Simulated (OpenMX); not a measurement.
# MnIr in OpenMX: convergence with VNA

Crystal: MnIr.

```
CELL_PARAMETERS angstrom
2.72590 0.00000 0.00000
0.00000 2.72590 0.00000
0.00000 0.00000 3.64300
ATOMIC_POSITIONS crystal
Ir 0.02477 0.98739 0.97492
Mn 0.50225 0.48840 0.49220
```

The cell isn't the ideal one: atoms moved at random, drawn with an rms of 0.1 Å.

- Program: OpenMX 3.8.5
- Task: convergence study
- Functional: LDA
- Potentials or basis: OpenMX 2013 LDA set, Ir7.0-s3p2d2, Mn6.0-s2p2d1, grid cutoff 400 Ry
- k mesh: 7 × 7 × 5
- Occupations: fermi-dirac, width 0.05 eV
- Spin: collinear spin, ferromagnetic start
- Starting moments: [0.6, 4.0] μB

These are the settings of the first run; the series varies VNA, with any setting tied to it.

Hardware: 1 thread of AMD EPYC 9R45 96-Core Processor (Zen 5) (shared host).

```tsv
VNA	energy less the tightest run, at zero smearing (meV/atom)	pressure (GPa)	largest force (eV/Å)	largest site moment (μB)	SCF cycles	CPU time (s)	peak memory (GiB)
1 3	-2405.98	-635.44	1.647	3.16	35	100	0.61
2 4	-7.17	-35.73	0.562	1.46	44	120	0.62
3 6	-60.84	-20.38	0.567	1.45	48	130	0.62
4 8	-37.21	-19.19	0.521	1.51	55	150	0.66
5 10	-18.19	-18.41	0.513	1.50	130	320	0.68
6 12	2.87	-17.65	0.515	1.51	46	140	0.7
6 16	0.00	-17.58	0.515	1.51	48	140	0.75
```

Against the tightest run, the pressure stays within 0.1 GPa from 6 12 on; the largest force stays within 0.005 eV/Å from 5 10 on; the largest site moment stays within 0.02 μB from 4 8 on. Not settled before the last step: the energy (to 1 meV/atom). The tightest run that finished is the yardstick and may itself not be fully converged.

Caveat, for the tightest run too: the transition metal has a single d function, too few for pressures, volumes and moments; the basis of atomic orbitals isn't converged, which shifts pressures, moduli and gaps. Spin-orbit coupling is left out, which matters for the levels of Ir.
